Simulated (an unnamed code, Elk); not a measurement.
## Field gradients against strain in AlAs

```xyz
2
Lattice="0.0000 2.8304 2.8304 2.8304 0.0000 2.8304 2.8304 2.8304 0.0000" Properties=species:S:1:pos:R:3 pbc="T T T"
Al    0.0000    0.0000    0.0000
As    4.2456    4.2456    4.2456
```

Atom numbers follow the list: Al1, As2.

The cell is COD entry 1540257, as deposited and not checked against the literature; nothing was relaxed.

Level of theory: Elk 11.2.3 with local patches, DFT, PBE, all-electron APW+lo, Dirac cores, scalar-relativistic bands.

Sampling and basis: a Γ-centred 9×9×9 k mesh, Fermi–Dirac smearing of 0.0544 eV, R·Kmax = 8 on the mean sphere radius, lmax = 10, no spin polarisation; local orbitals for empty d or f shells were added to the species files; the unnamed code's LAPW agrees with Elk's plain run of this crystal within 0.15 eV in the gap (where the two part, Elk's levels and gaps are left out).

The strain is applied along the Cartesian axes of the cell as listed (the other components stay zero). Fractional coordinates are held (clamped ions).

The columns are Cartesian components of the electric field gradient at the nuclei, in 10²¹ V/m².

Only quantities that a quadratic follows smoothly over the whole series are listed; rougher ones are left out.

```
    εzz  Vzz at Al1  Vzz at As2
-0.0300        0.26       -0.73
-0.0100        0.08       -0.25
 0.0000        0.00        0.00
 0.0200       -0.16        0.52
 0.0300       -0.24        0.79
```

Question: Fit the series and give the gradient–strain slopes.

Answer: Least-squares fits y = p0 + p1 x + p2 x² to the rows give Vzz at Al1: p1 = -8.29, p2 = 13; Vzz at As2: p1 = 25.3, p2 = 33. The slopes p1 are in 10²¹ V/m² per unit strain, for clamped ions.

Question: One run, at εzz = -0.0200, is withheld. Predict its row.

Answer: The fits give 0.17, -0.49; the run gave 0.17, -0.50.

Wall-clock times with 2 atoms in the input: unnamed code, 16 s on one thread (processor not recorded). Time covers all that its run computed. Some hosts were shared, and the unnamed code was a development build.
